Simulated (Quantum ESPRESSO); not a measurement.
TiS2: equation of state with PBE

TiS2:

```
Ti S
1.0
     2.96663   -1.71336    0.00000
     2.96663    1.71336    0.00000
    -1.90849    0.00000    8.51049
Ti S
1 2
Direct
  0.00000 0.00000 0.00000
  0.61375 0.61375 0.83523
  0.38625 0.38625 0.16477
```

The cell comes from a database or a generator and needn't be the stable form of this composition.

```yaml
Program: Quantum ESPRESSO 7.5
Task: equation of state
Functional: PBE
Potentials_or_basis: SSSP 1.3 efficiency PBE
Cutoff: 748 eV
Density_cutoff: 5987 eV
k_mesh: 9 × 9 × 3
Occupations: fermi-dirac, width 0.05 eV
Spin: no spin polarisation
```

```yaml
Equilibrium_volume: 28.95 Å³/atom
Bulk_modulus_at_fixed_shape_and_positions: 64 GPa
Pressure_derivative_of_the_bulk_modulus: 4.0
```

Energy against volume, from the lowest point:
```csv
volume (Å³/atom),energy (meV/atom)
27.108,25.90
27.685,11.77
28.262,3.31
28.839,0.00
29.415,1.34
29.992,6.90
30.569,16.27
```

All runs of the series together: 10 min on 1 thread of Arm Neoverse V2, on a shared host.

Caveat: the cell was scaled at fixed shape and fractional positions, which overstates the stiffness of a crystal with free parameters, most of all of layers and chains.
